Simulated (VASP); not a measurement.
Set up this calculation in VASP 6.6.1, as an ASE script.

* Task: single point
* Functional: PBE
* Potentials or basis: VASP PAW PBE potentials, release 64 (Tb, In_d, N)
* Cutoff: 520 eV
* k mesh: 6 × 6 × 6
* Occupations: gaussian, width 0.05 eV
* Spin: collinear spin, ferromagnetic start
* Starting moments: [6.0, 6.0, 6.0, 0.0, 0.0] μB
* Further INCAR settings: ALGO = Normal; EDIFF = 1.00e-06; NBANDS = 50

The structure of Tb3InN lies in POSCAR:

```
Tb3InN
1.0
    4.8126000000      0.0000000000      0.0000000000
    0.0000000000      4.8126000000      0.0000000000
    0.0000000000      0.0000000000      4.8126000000
Tb In N
3 1 1
Direct
    0.5000000000      0.0000000000      0.5000000000
    0.0000000000      0.5000000000      0.5000000000
    0.5000000000      0.5000000000      0.0000000000
    0.0000000000      0.0000000000      0.0000000000
    0.5000000000      0.5000000000      0.5000000000
```

One way to write it, as run:

run.py

```python
from ase.calculators.vasp import Vasp
from ase.dft.bandgap import bandgap
from ase.io import read

atoms = read('POSCAR')
atoms.set_initial_magnetic_moments([6.0, 6.0, 6.0, 0.0, 0.0])
calc = Vasp(
    directory='calc',
    xc='lda',
    pp='PBE',
    setups={'base': 'minimal', 'In': '_d'},
    prec='Accurate',
    encut=520,
    ediff=1e-06,
    ismear=0,
    sigma=0.05,
    lreal=False,
    lasph=True,
    nelm=100,
    algo='Normal',
    isif=2,
    lwave=False,
    lcharg=True,
    ispin=2,
    lorbit=11,
    lmaxmix=6,
    lelf=True,
    lvhar=True,
    kpts=[6, 6, 6],
    gamma=True,
    nbands=50,
)
atoms.calc = calc

print('energy (eV):', atoms.get_potential_energy())
print('free energy (eV):', atoms.get_potential_energy(force_consistent=True))
print('forces (eV/A):')
print(atoms.get_forces())
print('stress (eV/A^3, Voigt):', atoms.get_stress())
print('Fermi level (eV):', calc.get_fermi_level())
print('moment (muB):', atoms.get_magnetic_moment())
print('site moments (muB):', atoms.get_magnetic_moments())
gap, top, bottom = bandgap(calc)
print('band gap (eV):', gap, 'from (spin, k, band)', top, 'to', bottom)
```

Potentials or basis: VASP PAW PBE potentials, release 64 (Tb, In_d, N).

The run is started by

```bash
$ python run.py
```

It gave:

```
Pressure                                              : 2.0 GPa
Band gap on the k mesh                                : none (metal or under the smearing width)
Net moment                                            : 17.67 μB per cell
Site moments                                          : Tb +5.73; In -0.02; N -0.02 μB
Valence electrons inside the program's atomic spheres : Tb 16.34; In 11.51; N 3.67
```

Caveat: ASE's xc='lda' writes no GGA tag, so the PBE potentials set the functional and the run is PBE; the magnetic or orbital state may not be the lowest; spin-orbit coupling is left out, which moves the levels of the heavy elements; without U or exact exchange the f levels are misplaced, which can close gaps and shift moments and volumes.

It took 21 min on 1 thread of Intel(R) Xeon(R) Platinum 8488C (Sapphire Rapids), on a shared host, peak memory 0.38 GiB.
